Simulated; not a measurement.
**InAs: equation of state with r2SCAN**

The system is InAs.

```xyz
4
Lattice="4.3114 0.0000 0.0000 -2.1557 3.7338 0.0000 0.0000 0.0000 7.0888" Properties=species:S:1:pos:R:3 pbc="T T T"
In    0.0000    2.4892    0.0042
In    2.1557    1.2446    3.5486
As    0.0000    2.4892    2.6577
As    2.1557    1.2446    6.2021
```

Measurements of this composition are mostly on another form, of space group No. 216.

| Item | Value |
| --- | --- |
| Program | unnamed code |
| Task | equation of state |
| Functional | r2SCAN |
| Potentials or basis | all-electron LAPW, scalar-relativistic |
| Basis error allowed | 0.002 eV/atom |
| k mesh | 7 × 7 × 4 |
| Occupations | fermi-dirac, width 0.05 eV |
| Spin | no spin polarisation |

```yaml
Equilibrium_volume: 28.51 Å³/atom
Bulk_modulus_at_fixed_shape_and_positions: 57 GPa
Pressure_derivative_of_the_bulk_modulus: 4.9
```

Energy against volume, from the lowest point:
| volume (Å³/atom) | energy (meV/atom) |
| --- | --- |
| 26.817 | 19.92 |
| 27.387 | 8.37 |
| 27.958 | 1.91 |
| 28.529 | 0.00 |
| 29.099 | 2.10 |
| 29.670 | 7.75 |
| 30.240 | 16.63 |

All runs of the series together: 4 min on 2 threads of Arm Neoverse V1 (shared host).

Caveat: the cell was scaled at fixed shape and fractional positions, which overstates the stiffness of a crystal with free parameters, most of all of layers and chains.
